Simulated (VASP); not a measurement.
# CsCdF3 (Pm-3m) in VASP: relaxation of cell and atoms with PBEsol

Aim: the relaxation of cell and atoms of CsCdF3 with PBEsol.

All numbers are computed with VASP 6.6.1; they aren't measurements. Logs are shortened: lines on timing, memory, paths and dates and some standing lists are left out, and cuts for length are marked.

## 1. The cell of the first run

It takes space group Pm-3m (No. 221, cubic). Conventional cell: a = 4.462 Å, b = 4.462 Å, c = 4.462 Å, α = 90.00°, β = 90.00°, γ = 90.00°. Cs (site symmetry m-3m) has 12 F at 3.16 Å as nearest neighbours. Around Cd (site symmetry m-3m) lie 6 F at 2.23 Å. F (site symmetry 4/mmm) has 2 Cd at 2.23 Å as nearest neighbours.

The cell is a database's computed one.

## 2. Relaxation of cell and atoms, PBEsol (cell and atoms relaxed tightly for response)

INCAR reads:

```
  PREC = Accurate
  ENCUT = 600
  EDIFF = 1E-6
  ISMEAR = 0
  SIGMA = 0.01
  LREAL = False
  LASPH = True
  NELM = 100
  ALGO = Normal
  ISIF = 3
  LWAVE = False
  LCHARG = False
  GGA = PS
  IBRION = 2
  NSW = 80
  EDIFFG = -0.001
```

KPOINTS reads:

```
regular mesh
0
Gamma
  6 6 6
```

POSCAR reads:

```
CsCdF3
1.0
    4.4624799373      0.0000000000      0.0000000000
    0.0000000000      4.4624799373      0.0000000000
    0.0000000000      0.0000000000      4.4624799373
Cs Cd F
1 1 3
Direct
    0.0000000000      0.0000000000      0.0000000000
    0.5000000000      0.5000000000      0.5000000000
    0.0000000000      0.5000000000      0.5000000000
    0.5000000000      0.0000000000      0.5000000000
    0.5000000000      0.5000000000      0.0000000000
```

Potentials or basis: VASP PAW PBE potentials, release 64 (Cs_sv, Cd, F).

Run with:

```sh
cat potpaw_PBE.64/Cs_sv/POTCAR potpaw_PBE.64/Cd/POTCAR potpaw_PBE.64/F/POTCAR > POTCAR
mpirun -np 1 vasp_std > vasp.out
```

OUTCAR:

```text
PREC = Accurate
   ENCUT = 600
   EDIFF = 1E-6
   ISMEAR = 0
   LREAL = False
   LASPH = True
   NELM = 100
   ISIF = 3
   GGA = PS
   IBRION = 2
   NSW = 80
   EDIFFG = -0.001

 ion  position               nearest neighbor table
   1  0.000  0.000  0.000-
   2  0.500  0.500  0.500-   3 2.23   4 2.23   5 2.23   5 2.23   4 2.23   3 2.23
   3  0.000  0.500  0.500-   2 2.23   2 2.23
   4  0.500  0.000  0.500-   2 2.23   2 2.23
   5  0.500  0.500  0.000-   2 2.23   2 2.23

  LATTYP: Found a simple cubic cell.
 ALAT       =     4.4624799373

  Lattice vectors:

 A1 = (   4.4624799373,   0.0000000000,   0.0000000000)
 A2 = (   0.0000000000,   4.4624799373,   0.0000000000)
 A3 = (   0.0000000000,   0.0000000000,   4.4624799373)

Analysis of symmetry for initial positions (statically):
=====================================================================
 Subroutine PRICEL returns:
 Original cell was already a primitive cell.

 Routine SETGRP: Setting up the symmetry group for a
 simple cubic supercell.

 Subroutine GETGRP returns: Found 48 space group operations
 (whereof 48 operations were pure point group operations)
 out of a pool of 48 trial point group operations.

The static configuration has the point symmetry O_h .

Analysis of symmetry for dynamics (positions and initial velocities):
=====================================================================
 Subroutine PRICEL returns:
 Original cell was already a primitive cell.

 Routine SETGRP: Setting up the symmetry group for a
 simple cubic supercell.

 Subroutine GETGRP returns: Found 48 space group operations
 (whereof 48 operations were pure point group operations)
 out of a pool of 48 trial point group operations.

The dynamic configuration has the point symmetry O_h .

 Subroutine INISYM returns: Found 48 space group operations
 (whereof 48 operations are pure point group operations),
 and found     1 'primitive' translations

----------------------------------------------------------------------------------------

                                     Primitive cell

  volume of cell :      88.8646

  direct lattice vectors                    reciprocal lattice vectors
     4.462479937  0.000000000  0.000000000     0.224090643  0.000000000  0.000000000
     0.000000000  4.462479937  0.000000000     0.000000000  0.224090643  0.000000000
     0.000000000  0.000000000  4.462479937     0.000000000  0.000000000  0.224090643

  length of vectors
     4.462479937  4.462479937  4.462479937     0.224090643  0.224090643  0.224090643

  position of ions in fractional coordinates (direct lattice)
     0.000000000  0.000000000  0.000000000
     0.500000000  0.500000000  0.500000000
     0.000000000  0.500000000  0.500000000
     0.500000000  0.000000000  0.500000000
     0.500000000  0.500000000  0.000000000

  ion indices of the primitive-cell ions
   primitive index   ion index
                 1           1
                 2           2
                 3           3
                 4           4
                 5           5

----------------------------------------------------------------------------------------

 KPOINTS: regular mesh

Automatic generation of k-mesh.
 Grid dimensions read from file:
 generate k-points for:    6    6    6

 Generating k-lattice:

  Cartesian coordinates                     Fractional coordinates (reciprocal lattice)
     0.037348441  0.000000000  0.000000000     0.166666667  0.000000000  0.000000000
     0.000000000  0.037348441  0.000000000     0.000000000  0.166666667  0.000000000
     0.000000000  0.000000000  0.037348441     0.000000000  0.000000000  0.166666667

  Length of vectors
     0.037348441  0.037348441  0.037348441

  Shift w.r.t. Gamma in fractional coordinates (k-lattice)
     0.000000000  0.000000000  0.000000000

 Subroutine IBZKPT returns following result:
 ===========================================

 Found     20 irreducible k-points:

 Following reciprocal coordinates:
            Coordinates               Weight
  0.000000  0.000000  0.000000      1.000000
  0.166667  0.000000  0.000000      6.000000
  0.333333  0.000000  0.000000      6.000000
  0.500000  0.000000  0.000000      3.000000
  0.166667  0.166667  0.000000     12.000000
  0.333333  0.166667  0.000000     24.000000
[... 12 lines left out ...]
  0.500000  0.500000  0.333333      6.000000
  0.500000  0.500000  0.500000      1.000000
   k-points           NKPTS =     20   k-points in BZ     NKDIM =     20   number of bands    NBANDS=     25
   number of dos      NEDOS =    301   number of ions     NIONS =      5
   total plane-waves  NPLWV =  46656
   dimension x,y,z NGX =    36 NGY =   36 NGZ =   36
   dimension x,y,z NGXF=    72 NGYF=   72 NGZF=   72
   ions per type =               1   1   3
   NGX,Y,Z   is equivalent  to a cutoff of  13.41, 13.41, 13.41 a.u.
   NGXF,Y,Z  is equivalent  to a cutoff of  26.82, 26.82, 26.82 a.u.
 SYSTEM =  unknown system
   PREC   = accura    normal or accurate (medium, high low for compatibility)
   ISTART =      0    job   : 0-new  1-cont  2-samecut
   ICHARG =      2    charge: 1-file 2-atom 10-const
   ISPIN  =      1    spin polarized calculation?
   LNONCOLLINEAR =      F non collinear calculations
   LSORBIT =      F    spin-orbit coupling
   LASPH  =      T    aspherical Exc in radial PAW
   ENCUT  =  600.0 eV  44.10 Ry    6.64 a.u.   8.91  8.91  8.91*2*pi/ulx,y,z
   NELM   =    100;   NELMIN=  2; NELMDL= -5     # of ELM steps
   EDIFF  = 0.1E-05   stopping-criterion for ELM
   LREAL  =      F    real-space projection
   EDIFFG = -.1E-02   stopping-criterion for IOM
   NSW    =     80    number of steps for IOM
   IBRION =      2    ionic relax: 0-MD 1-quasi-New 2-CG
   NFREE  =      1    steps in history (QN), initial steepest desc. (CG)
   ISIF   =      3    stress and relaxation
   ISYM   =      2    0-nonsym 1-usesym 2-fastsym
   POTIM  = 0.5000    time-step for ionic-motion
   TEBEG  =    0.0;   TEEND  =   0.0 temperature during run
   PSTRESS=    0.0 pullay stress
   NELECT =      42.0000    total number of electrons
   NUPDOWN=      -1.0000    fix difference up-down
   EMIN   =  10.00;   EMAX   =-10.00  energy-range for DOS
   EFERMI =   0.00;   METHOD = LEGACY
   ISMEAR =     0;   SIGMA  =   0.01  broadening in eV -4-tet -1-fermi 0-gaus
   EFERMI_NEDOS =   21; number of points for ismear=-14 and -15
   IALGO  =     38    algorithm
   IMIX   =      4    mixing-type and parameters
     AMIX     =   0.40;   BMIX     =  1.00
     AMIX_MAG =   1.60;   BMIX_MAG =  1.00
  volume/ion in A,a.u.               =      17.77       119.94
  Fermi-wavevector in a.u.,A,eV,Ry     =   1.275210  2.409797 22.125251  1.626160
  Thomas-Fermi vector in A             =   2.407935
   LORBIT       =      0    0 simple, 1 ext, 2 COOP (PROOUT), +10 PAW based schemes
   GGA     = PS    functional components
   LHFCALC =     F    Hartree Fock is set to
   AEXX    =    0.0000 exact exchange contribution
   IVDW    =     0    specifies the selected vdW correction
   LEPSILON=     F    determine dielectric tensor
   LRPA    =     F    only Hartree local field effects (RPA)
 conjugate gradient relaxation of ions
 non-spin polarized calculation
 Gauss-broadening in eV      SIGMA  =   0.01
  energy-cutoff  :      600.00
  volume of cell :       88.86
 maximum number of plane-waves:      3016
 NGX is ok and might be reduce to    36
   NGX = 17   NGY = 17   NGZ = 17

--------------------------------------- Ionic step        1  -------------------------------------------

 number of electron      42.0000005 magnetization

 Free energy of the ion-electron system (eV)
  ---------------------------------------------------
  ext. energy  EPLUGINS =         0.00000000
  ---------------------------------------------------
  free energy    TOTEN  =       -20.22050810 eV

  energy without entropy =      -20.22050810  energy(sigma->0) =      -20.22050810

------------------------ aborting loop because EDIFF is reached ----------------------------------------

  FORCE on cell =-STRESS in cart. coord.  units (eV):
  Direction    XX          YY          ZZ          XY          YZ          ZX
  --------------------------------------------------------------------------------------
  -------------------------------------------------------------------------------------
  Total        0.1748220      0.1748220      0.1748220      0.0000000     -0.0000000     -0.0000000
  in kB        3.1519401      3.1519401      3.1519401      0.0000000     -0.0000000     -0.0000000
  external PRESSURE =       3.1519401 kB  Pullay stress =       0.0000000 kB

 VOLUME and BASIS-vectors are now :
 -----------------------------------------------------------------------------
  energy-cutoff  :      600.00
  volume of cell :       88.86
      direct lattice vectors                 reciprocal lattice vectors
     4.462479937  0.000000000  0.000000000     0.224090643  0.000000000  0.000000000
     0.000000000  4.462479937  0.000000000     0.000000000  0.224090643  0.000000000
     0.000000000  0.000000000  4.462479937     0.000000000  0.000000000  0.224090643
[... 118 lines left out ...]
 POSITION                                       TOTAL-FORCE (eV/Angst)
 -----------------------------------------------------------------------------------
      0.00000      0.00000      0.00000        -0.000000      0.000000      0.000000
      2.23467      2.23467      2.23467         0.000000     -0.000000      0.000000
      0.00000      2.23467      2.23467         0.000000     -0.000000      0.000000
      2.23467     -0.00000      2.23467         0.000000     -0.000000      0.000000
      2.23467      2.23467      0.00000        -0.000000      0.000000      0.000000
 -----------------------------------------------------------------------------------
    total drift:                                0.000000      0.000000      0.000000

  FREE ENERGIE OF THE ION-ELECTRON SYSTEM (eV)
  ---------------------------------------------------
  free  energy   TOTEN  =       -20.2208932426 eV

  energy  without entropy=      -20.2208932426  energy(sigma->0) =      -20.22089324

--------------------------------------- Ionic step        5  -------------------------------------------

 number of electron      42.0000011 magnetization

 Free energy of the ion-electron system (eV)
  ---------------------------------------------------
  ext. energy  EPLUGINS =         0.00000000
  ---------------------------------------------------
  free energy    TOTEN  =       -20.22089309 eV

  energy without entropy =      -20.22089309  energy(sigma->0) =      -20.22089309

 E-fermi :  -0.9948     XC(G=0):  -9.7961

 val. band max:       -1.0749977714   @ k =   0.5000   0.5000   0.5000
 cond. band min:       2.1145849044   @ k =   0.0000   0.0000   0.0000
 fundamental gap:      3.1895826758
 Fermi energy:        -0.9947619339

 k-point     1 :       0.0000    0.0000    0.0000
  band No.  band energies     occupation
      1     -21.6102      2.00000
      2     -21.2513      2.00000
      3     -21.2513      2.00000
      4     -19.1050      2.00000
      5      -6.2485      2.00000
      6      -6.2485      2.00000
[... 17 lines left out ...]
     24       6.3061      0.00000
     25       8.6440      0.00000
[... 552 lines left out ...]
 POSITION                                       TOTAL-FORCE (eV/Angst)
 -----------------------------------------------------------------------------------
      0.00000      0.00000      0.00000        -0.000000      0.000000      0.000000
      2.23484      2.23484      2.23484         0.000000     -0.000000      0.000000
      0.00000      2.23484      2.23484         0.000000     -0.000000      0.000000
      2.23484     -0.00000      2.23484         0.000000     -0.000000      0.000000
      2.23484      2.23484      0.00000        -0.000000      0.000000      0.000000
 -----------------------------------------------------------------------------------
    total drift:                                0.000000      0.000000      0.000000

  FREE ENERGIE OF THE ION-ELECTRON SYSTEM (eV)
  ---------------------------------------------------
  free  energy   TOTEN  =       -20.2208930892 eV

  energy  without entropy=      -20.2208930892  energy(sigma->0) =      -20.22089309

 reached required accuracy - stopping structural energy minimisation
```

It took 60 s on 1 thread of Intel Xeon Platinum 8559C (Emerald Rapids), shared host; peak memory 0.23 GiB.

What came out:

```yaml
Free_energy: -20.2209 eV
Relaxed_volume: 17.86 Å³/atom
Relaxed_cell: a = 4.470 Å, b = 4.470 Å, c = 4.470 Å, α = 90.00°, β = 90.00°, γ = 90.00°
Space_group_after_relaxing_to_0.05_Å: Pm-3m (No. 221)
Energy_gained_by_relaxing: 0.1 meV/atom
Ionic_steps: 5
Pressure_after_relaxing: 0.0 GPa
Band_gap_on_the_k_mesh: 3.19 eV, indirect (least direct gap 4.34 eV)
```

Step by step:
```
step  energy change (eV)  largest force (eV/Å)  pressure (GPa)  volume (Å³)
   1              0.0000                0.0000            0.32        88.86
   2             -0.0004                0.0000           -0.04        89.32
   3             -0.0004                0.0000            0.01        89.26
   4             -0.0004                0.0000            0.01        89.27
   5             -0.0004                0.0000           -0.01        89.29
```

Final structure:
```
CELL_PARAMETERS angstrom
4.46967 0.00000 0.00000
0.00000 4.46967 0.00000
0.00000 0.00000 4.46967
ATOMIC_POSITIONS crystal
Cs 0.00000 0.00000 0.00000
Cd 0.50000 0.50000 0.50000
F 0.00000 0.50000 0.50000
F 0.50000 0.00000 0.50000
F 0.50000 0.50000 0.00000
```

Caveat: the PAW data sets were made with another functional, which shifts forces and pressure a little; spin-orbit coupling is left out, which moves the levels of the heavy elements.
